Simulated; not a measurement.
MgBr2, DFT, LDA, all-electron PAW with datasets made for the crystal, scalar-relativistic, on 1 thread of Arm Neoverse V2 (shared host).

Command: `dft run input.yaml --threads 1 --pin off --max-ram 3072MiB --backend cpu --events-out ev --progress --plain --runs-dir out`

```yaml
crystal:
  lattice:
    - [3.81, 0.0, 0.0]
    - [-1.905, 3.2995567884, 0.0]
    - [0.0, 0.0, 6.26]
  atoms:
    - { symbol: Mg, position: [0.0, 0.0, 0.0] }
    - { symbol: Br, position: [0.3333333333, 0.6666666667, 0.25] }
    - { symbol: Br, position: [0.6666666667, 0.3333333333, 0.75] }
kpoints:
  mp_grid: { grid: [7, 7, 4] }
scf:
  occupations: { method: fermi_dirac, width: 0.03 }
hamiltonian:
  xc: lda
  pseudopotentials: { kind: all_electron, datasets: crystal }
output:
  forces: true
  stress: true
  eigenvalues: true
  efg: { contact_densities: true }
```

Problem. How large is the problem that the program sets up?

Solution. 28 irreducible k-points, 415 plane waves at Γ, 12 bands.

Problem. About how long does it take?

Solution. 3.7 s of wall time for 8 SCF iterations. Times on shared machines scatter by tens of per cent.
